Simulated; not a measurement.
Cell and atoms are relaxed with the symmetry kept. Start:

```
Ca Si
1.0
     3.89385    0.00000    0.00000
    -1.94693    3.37218    0.00000
     0.00000    0.00000    4.92918
Ca Si
1 2
Direct
  0.00000 0.00000 0.00000
  0.33333 0.66667 0.41347
  0.66667 0.33333 0.58653
```

Theory: DFT PBE+D3(BJ), scalar-relativistic, plane waves, PAW.

Settings: cutoff 420 eV, Γ-centred mesh 12×12×10 on the computed 3-atom cell, Gaussian smearing of 0.10 eV; no spin polarisation.

**Question.** What does it relax to?

**Answer.** The volume decreases by 0.97 Å³/atom to 20.60 Å³/atom, and the energy falls by 7.9 meV/atom. Final structure:
```cif
data_structure
_symmetry_space_group_name_H-M 'P-3m1'
_symmetry_Int_Tables_number 164
_cell_length_a 3.8616
_cell_length_b 3.8616
_cell_length_c 4.7854
_cell_angle_alpha 90.000
_cell_angle_beta 90.000
_cell_angle_gamma 120.000
_cell_volume 61.80
loop_
_atom_site_label
_atom_site_type_symbol
_atom_site_symmetry_multiplicity
_atom_site_Wyckoff_symbol
_atom_site_fract_x
_atom_site_fract_y
_atom_site_fract_z
_atom_site_occupancy
Ca1 Ca 1 a 0.00000 0.00000 0.00000 1
Si1 Si 2 d 0.33333 0.66667 0.41343 1
```

Cost: 1 run of about 0.81 core-minutes, on Arm Neoverse V1 (shared hosts).